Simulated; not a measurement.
Predict the output of the script below (Python API).

Script `gese_kconv.py`:
```python
'''k-point test for GeSe.'''

from dataclasses import dataclass
import warnings

import dft as az


@dataclass(frozen=True)
class Settings:
    functional: str = 'lda'
    filling: str = 'fermi_dirac'
    smearing_width: float = 0.01


cfg = Settings()

warnings.simplefilter('ignore', az.DeckWarning)

structure = (
    az.Lattice.of((0.0, 2.808454, 2.808454), (2.808454, 0.0, 2.808454), (2.808454, 2.808454, 0.0))
    .atom('Ge', (0.0, 0.0, 0.0))
    .atom('Se', (0.5, 0.5, 0.5))
)

base = (
    structure.calculation()
    .functional(cfg.functional)
    .basis(31 * az.Ry)
    .occupations(cfg.filling, width=cfg.smearing_width)
    .stress()
)

rows = []
for value in [1.0, 0.6, 0.4, 0.3]:
    report = base.kpoints(spacing=value).run(threads=1).report
    rows.append((value, report['free_energy_ev'] / len(report['lattice']['sites']), report['n_iterations'], sum(report['stress_gpa'][i][i] for i in range(3)) / 3, report['n_kpoints']))

print('spacing (1/A)   F/atom (eV)    iterations       P (GPa)      k-points')
for row in rows:
    print(f'{str(row[0]):>12s}  {row[1]:12.5f}  {row[2]:12d}  {row[3]:12.3f}  {row[4]:12d}')

# differences from the last row
for row in rows[:-1]:
    shift = 1000 * (row[1] - rows[-1][1])
    print(f'{row[0]}: {shift:+.2f} meV/atom' + ('  (within 1 meV)' if abs(shift) < 1 else ''))
```

```console
$ python gese_kconv.py
spacing (1/A)   F/atom (eV)    iterations       P (GPa)      k-points
         1.0   -4798.66027             7         1.181             3
         0.6   -4799.71834             6        -4.664             8
         0.4   -4799.71837             7        -3.501            10
         0.3   -4799.71556             7        -3.511            20
1.0: +1055.29 meV/atom
0.6: -2.78 meV/atom
0.4: -2.81 meV/atom
```

Notes:
- Pressure is positive in compression.
- This cell is a computed structure, which may not be the phase found in nature.
- Shifts are counted from the finest mesh, which is itself no proven limit.
- The whole script took 6.1 s on 1 thread of Arm Neoverse N1 (shared host), peak memory 0.36 GiB.
